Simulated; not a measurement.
# HfOs: hydrostatic pressure series

The calculation used an electronic-structure code, DFT PBE, scalar-relativistic, plane waves, PAW. Settings: 420 eV cutoff, 14×14×14 k-mesh, Gaussian smearing of 0.10 eV, no spin polarisation.

Starting point, cell and atoms relaxed:

```
CELL_PARAMETERS angstrom
3.26064 0.00000 0.00000
0.00000 3.26064 0.00000
0.00000 0.00000 3.26064
ATOMIC_POSITIONS crystal
Hf 0.00000 0.00000 0.00000
Os 0.50000 0.50000 0.50000
```

Cell and atoms are relaxed at each pressure within the symmetry of the start, at zero temperature, so transitions that lower the symmetry aren't seen. The k-mesh given is that at zero pressure and may differ at others. a, b and c are the lengths of the cell vectors above.

Spin–orbit coupling is left out, which can shift energies with elements as heavy as these.

```
P (GPa) V (Å³/atom) V/V0  a (Å) b (Å) c (Å)
     -1        17.41  1.005  3.266  3.266  3.266
      0        17.33  1.000  3.261  3.261  3.261
      1        17.26  0.996  3.256  3.256  3.256
      4        17.03  0.983  3.242  3.242  3.242
     12        16.51  0.952  3.208  3.208  3.208
     25        15.80  0.912  3.161  3.161  3.161
     50        14.76  0.851  3.090  3.090  3.090
     90        13.58  0.783  3.006  3.006  3.006
```

(1) What bulk modulus and pressure derivative fit these points?

## Answers

(1) A third-order Birch–Murnaghan fit gives B0 = 224 GPa and B0' = 4.1.

Timing: 8 of the runs behind this (inputs of 2 atoms) needed 11 to 91 s of wall time each (median 20 s), on one thread of Intel Xeon at 2.5 GHz (Skylake/Cascade Lake), where recorded. For example: PBE cell relaxation, 91 s. Launch command of the longest: `dft run input.yaml --threads 1 --pin off --max-ram 2560MiB --backend cpu --events-out ev --progress --plain --runs-dir out`. Some hosts were shared with other jobs. The program was a development build.
